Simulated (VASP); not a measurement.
**CsBrF6 under changes of volume**

One of the cells (17.828 Å³/atom); the others are scaled copies at fixed shape and fractional positions:

```xyz
8
Lattice="3.9255 2.2664 2.6718 -3.9255 2.2664 2.6718 0.0000 -4.5328 2.6718" Properties=species:S:1:pos:R:3 pbc="T T T"
Cs    0.0000    0.0000    4.0077
Br    0.0000    0.0000    0.0000
F    -0.4110   -3.0766    3.7648
F    -2.4589    1.8942    3.7648
F     2.8699    1.1824    3.7648
F     0.4110    3.0766    4.2506
F     2.4589   -1.8942    4.2506
F    -2.8699   -1.1824    4.2506
```

| Property | Result |
| --- | --- |
| Program | VASP 6.6.1 |
| Functional | PBE |
| Potentials or basis | VASP PAW PBE potentials, release 64 (Cs_sv, Br, F) |
| Cutoff | 520 eV |
| k mesh | 5 × 5 × 5 |
| Occupations | fermi-dirac, width 0.05 eV |
| Spin | no spin polarisation |

| volume (Å³/atom) | energy over the lowest point (meV/atom) | pressure (GPa) | gap on the mesh (eV) | largest force (eV/Å) |
| --- | --- | --- | --- | --- |
| 16.429 | 84.56 | 11.8 | 4.44 | 2.042 |
| 16.779 | 60.50 | 9.6 | 4.39 | 1.673 |
| 17.129 | ? | ? | ? | ? |
| 17.828 | 13.88 | 4.3 | 4.21 | 0.733 |
| 18.177 | 5.45 | 2.8 | 4.15 | 0.468 |
| 18.527 | 0.00 | 1.6 | 4.09 | 0.223 |

Task: What does the run at 17.129 Å³/atom give?

Result: Energy over the lowest point 40.98 meV/atom; pressure 7.6 GPa; gap on the mesh 4.33 eV; largest force 1.334 eV/Å.

Worked out: A Birch-Murnaghan fit of order 3 (a polynomial in V^(-2/3)) to the other rows has no minimum within the range. It gives 41.00 meV/atom at 17.129 Å³/atom, against the run's 40.98, and -dE/dV = 8.0 GPa, against 7.6. A straight line through the other rows of the gap, of slope -2.93 eV per unit of ln V (its deformation potential), gives 4.32 eV, against the run's 4.33.

Energies are extrapolated to zero smearing.

Caveats: spin-orbit coupling is left out, which moves the levels of the heavy elements; an odd mesh through Γ misses points on the zone boundary, where band edges often lie; forces of over 1 eV/Å show positions far from the minimum, so gaps and moduli don't describe the material at rest (some runs).

Time and hardware: 6 timed runs behind this (PBE equation of state; inputs of 8 atoms) needed 2.2 to 2.9 min of wall time each (median 2.5 min), on one MPI rank of AMD EPYC 7R43 (Zen 3). Launch command: `mpirun -np 1 vasp_std > vasp.out`. The hosts were shared, so the times are rough.
